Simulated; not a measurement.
Crystal: InGaP2.

```xyz
4
Lattice="2.0274 1.1705 6.6343 -2.0274 1.1705 6.6343 0.0000 -2.3410 6.6343" Properties=species:S:1:pos:R:3 pbc="T T T"
In    0.0000    0.0000    9.9466
Ga    0.0000    0.0000   19.8987
P     0.0000    0.0000    7.3650
P     0.0000    0.0000   17.5231
```

The cell comes from a database or a generator and needn't be the stable form of this composition.

```yaml
Program: an electronic-structure code
Task: single point
Functional: PBEsol
Potentials_or_basis: built-in PAW
Cutoff: "420 eV (not typed: the program's choice for these potentials)"
k_mesh: 8 × 8 × 8
Occupations: fermi-dirac, width 0.05 eV
Spin: no spin polarisation
```

On this cell: pressure -2.6 GPa; largest force 0.056 eV/Å; band gap on the k mesh 0.48 eV, direct.

The same run follows on a disturbed copy (atoms moved at random, drawn with an rms of 0.05 Å):

```
In Ga P
1.0
     2.02737    1.17050    6.63434
    -2.02737    1.17050    6.63434
     0.00000   -2.34101    6.63434
In Ga P
1 1 2
Direct
  0.49638 0.50616 0.49474
  0.01189 0.01292 0.96955
  0.38687 0.36804 0.36760
  0.87934 0.88857 0.87555
```

Problem. What changes?

Solution. The energy moves by +18.8 meV/atom; pressure -2.2 GPa; largest force 1.076 eV/Å; band gap on the k mesh 0.44 eV, direct.

Forces in eV/Å, atoms in the order of the input:
```
In   0.011  0.018  0.537
Ga   0.178 -0.467  0.664
P   -0.208  0.447 -0.956
P    0.020  0.002 -0.245
```

Stress tensor (GPa, compression positive):
```
-3.35  0.07 -0.15
 0.07 -2.97  0.25
-0.15  0.25 -0.41
```

Caveats: spin-orbit coupling is left out, which moves the levels of the heavy elements; the PAW data sets come from PBE, with cores solved anew for the run's functional, which leaves a small shift of forces and pressure.

A k mesh can miss the band edges.

Of two timed runs behind this (PBEsol single point; inputs of 4 atoms), the shorter took 18 s of wall time and the longer 49 s, on one thread of Intel Xeon at 2.3 GHz. Launch command: `dft run input.yaml --threads 1 --pin off --max-ram 3584MiB --backend cpu --events-out ev --progress --plain --runs-dir out`. The hosts were shared, so the times are rough. The program was a development build.
